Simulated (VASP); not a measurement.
**SrC2: equation of state with LDA**

SrC2:

```xyz
3
Lattice="-1.9978 1.9978 3.3454 1.9978 -1.9978 3.3454 1.9978 1.9978 -3.3454" Properties=species:S:1:pos:R:3 pbc="T T T"
Sr    0.0000    0.0000    0.0000
C     0.0000    0.0000    3.9718
C     0.0000    0.0000    2.7190
```

```json
{
 "Program": "VASP 6.6.1",
 "Task": "equation of state",
 "Functional": "LDA",
 "Potentials or basis": "VASP PAW LDA potentials, release 64 (Sr_sv, C)",
 "Cutoff": "520 eV",
 "k mesh": "8 × 8 × 8",
 "Occupations": "gaussian, width 0.02 eV",
 "Spin": "no spin polarisation",
 "Ladder": "gaps",
 "Further INCAR settings": "ALGO = Fast; EDIFF = 1e-07"
}
```

```yaml
Equilibrium_volume: 17.84 Å³/atom
Bulk_modulus_at_fixed_shape_and_positions: 92 GPa
Pressure_derivative_of_the_bulk_modulus: "4.0 (rough: it moves with the points fitted)"
```

Energy against volume, from the lowest point:
```tsv
volume (Å³/atom)	energy (meV/atom)
17.090	9.60
17.446	2.52
17.802	0.00
18.158	1.62
18.514	6.99
```

All runs of the series together: 6.7 min on 1 thread of Intel(R) Xeon(R) Platinum 8259CL CPU @ 2.50GHz (Skylake/Cascade Lake), with other jobs on the host.

Caveat: the standard files for N, O and F lose accuracy on very short bonds; the cell was scaled at fixed shape and fractional positions, which overstates the stiffness of a crystal with free parameters, most of all of layers and chains.
